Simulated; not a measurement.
# Does Ba2TiO4 in P4/mmm form from BaO and TiO2?

Plane-wave DFT with scalar-relativistic PAW potentials, cutoff 420 eV, Γ-centred meshes chosen by cell and gap, Gaussian smearing with energies taken to zero width. Every cell was relaxed (cell and atoms) in a run of its own, within the symmetry of its start. Functional: PBEsol.

The ternary relaxed to P4/mmm, 7 atoms in the computed cell, a = 3.917 Å, c = 10.331 Å; sites (symmetry × multiplicity) Ba 4mm × 2, Ti 4/mmm × 1, O 4mm × 2 + mmm. × 2.

Total energies hold large constants for each element; a whole number of eV per atom of each element is taken off below, which cancels in a balanced reaction.

```csv
compound,lowest structure computed,structures tried,V (Å³/atom),gap on mesh (eV),"E (eV per formula unit, common shift removed)"
Ba2TiO4,P4/mmm,1,22.64,1.98,-21.1376
BaO,Fm-3m,2,20.69,1.84,-5.0888
TiO2,I4_1/amd,8,11.31,2.15,-9.8667
```

**Question.** Balance the reaction and work out its energy at 0 K.

**Answer.** The balance is 2 BaO + TiO2 → Ba2TiO4. ΔE = -1.093 eV per formula unit, -156 meV/atom, and the volume changes by 35.8 %. The ternary lies below these binaries, so it can form from them; whether it is stable also hangs on other ternaries and on other oxidation states, which this balance leaves out. Against the elements it is bound by 2.98 eV/atom, 19 times the size of this reaction energy: most of the binding is already in the binaries, and stability is decided by the small rest. A lower form of a binary that wasn't tried would raise the value, and a lower form of the ternary would lower it.

Spin-orbit coupling is left out, which matters for the bands of heavy elements. Each cell of Ba2TiO4 holds layers, and where no dispersion correction was added their binding is poorly described.

Cost: 6 timed runs behind this needed 4.8 s to 2.1 min of wall time each (median 7.3 s), on 1 to 4 threads of various AMD EPYC and Intel Xeon processors (where recorded). Launch command of the longest: `dft run input.yaml --threads 1 --pin off --max-ram 2560MiB --backend cpu --events-out ev --progress --plain --runs-dir out`. Some hosts were shared with other jobs. The program was a development build.
